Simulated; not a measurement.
Runs of the program on InTe. The structure is cubic, space group Fm-3m (No. 225). The conventional cell has a = 6.160 Å, b = 6.160 Å, c = 6.160 Å, α = 90.00°, β = 90.00°, γ = 90.00°. Around Te (site symmetry m-3m) lie 6 In at 3.08 Å. In (site symmetry m-3m) is surrounded by 6 Te at 3.08 Å.

```tsv
task	potentials or basis	spin	cell	cutoff (eV)	pressure (GPa)	relaxed volume (Å³/atom)
band structure	all-electron LAPW, relativistic spinors	SOC, no magnetisation	as given	199	(a)	-
relaxation of cell and atoms	all-electron LAPW, scalar-relativistic	off	relaxed	-	0.0	28.39
relaxation of cell and atoms	all-electron LAPW, relativistic spinors	SOC, no magnetisation	relaxed	-	0.0	28.46
band structure	all-electron LAPW, scalar-relativistic	off	as given	199	-1.4	-
```

Alike in all rows: level LDA; k mesh 6 × 6 × 6; smearing fermi-dirac 0.05 eV; basis error allowed 0.001 eV/atom.

**Question.** Fill in the values left out.

**Answer.** (a) -1.3.

Caveats: the k mesh is thin for a metal, which can move the energy by tens of meV per atom.

Wall times with 2 atoms in the input: LDA band structure, 9.4 s; LDA cell relaxation, 13 s; LDA band structure with spin-orbit coupling, 78 s; LDA cell relaxation with spin-orbit coupling, 1.9 min. They ran on one thread of Arm Neoverse V2. This isn't a like-for-like benchmark. The hosts were shared, and the program was a development build.
